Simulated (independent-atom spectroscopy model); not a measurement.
Data sheet for KZn₄P₃ from an independent-atom model

Density 4.047 g/cm³ (from a cell in the Crystallography Open Database); formula mass 394 g/mol; mass fractions K 9.9 %, Zn 66.4 %, P 23.6 %.

**X-ray fluorescence.** Calculated with the Sherman equation for a thick sample under monochromatic light: primary fluorescence only, ideal detector. Only a fixed set of main lines is modelled (Kα, Kβ; from Sc Lℓ, Lη, Lα, Lβ1-4,6,15, Lγ1-3; from Gd Mα and Mβ, which are rough), and Siegbahn partners within 80 eV are merged at their weighted mean. Lines under 1 keV or 0.3 % are left out.

Conditions: 15 keV photons, incidence 30°, take-off 60° from the surface.

```
energy (keV)  assignment  relative intensity  depth (μm)
       3.313     K Kα1,2                0.30         2.9
       8.631    Zn Kα1,2               100.0          13
       9.572    Zn Kβ1,3                15.0          15
```

The depth is the 1/e sampling depth of each line in this geometry.

**Core-loss edges.** Calculated core-loss signals from Born partial cross sections, each subshell integrated from its own tabulated edge; fine structure, white lines and giant resonances are missing. The tabulated P 2p energy lies about 5 eV above that of elemental phosphorus, near the values of phosphates. Listed are K, p, d and f edges from 35 to 3200 eV; where a pair is split by more than 0.35 of the window only the lower edge is given, and overlap of windows is ignored.

Conditions: 80 keV beam, collection semi-angle 50 mrad, window 100 eV.

```
edge (eV)  assignment  relative intensity  cross section (b)
       89     Zn M2,3                50.1              44600
      135      P L2,3               100.0             119000
      295      K L2,3                11.0              39100
     1022     Zn L2,3                 2.8               2480
     2146         P K               0.099                117
```

**Electron mean free paths.** Computed with TPP-2M (inelastic) and free-atom Dirac partial waves (elastic, transport); the effective attenuation length for overlayers is L = λ(1 − 0.738 ω) with albedo ω = λ/(λ + λ_tr). The TPP-2M gap parameter is set to 0, which shortens the paths if the solid is an insulator. Both formulas are extrapolated above 2 keV.

TPP-2M valence count per formula unit: 64; free-electron plasmon energy 23.4 eV.

```
energy (eV)  inelastic λ (nm)  elastic (nm)  transport (nm)  albedo  attenuation length (nm)
        200             0.701         0.566            1.43   0.329                    0.531
        300             0.886         0.683            2.00   0.307                    0.685
       2000              3.56          2.07            21.4   0.142                     3.18
       3000              4.94          2.71            39.2   0.112                     4.53
       3340              5.40          2.92            46.4   0.104                     4.98
       5000              7.54          3.87            86.7   0.080                     7.09
       8000              11.2          5.50             185   0.057                     10.7
       9840              13.4          6.42             259   0.049                     12.9
```

**X-ray optical constants.** With n = 1 − δ + iβ, δ and β are computed by summing Henke factors over the formula unit; they are rough near edges. The attenuation length counts photoabsorption alone, and no critical angle is given where β exceeds 0.3 δ.

```csv
hν (eV),δ,β,attenuation length (μm),critical angle (°)
154,9.565e-03,1.469e-02,0.0436,–
277,6.012e-03,3.847e-03,0.0926,–
524.9,2.229e-03,6.717e-04,0.280,–
590,1.764e-03,4.526e-04,0.369,3.40
1510,3.162e-04,9.272e-05,0.705,1.44
5414.7,2.664e-05,1.545e-06,11.8,0.418
6920,1.615e-05,6.130e-07,23.3,0.326
12398.4,5.099e-06,3.222e-07,24.7,0.183
22162.9,1.614e-06,3.611e-08,123,0.103
```

The total electron density is 1.14 per Å³.
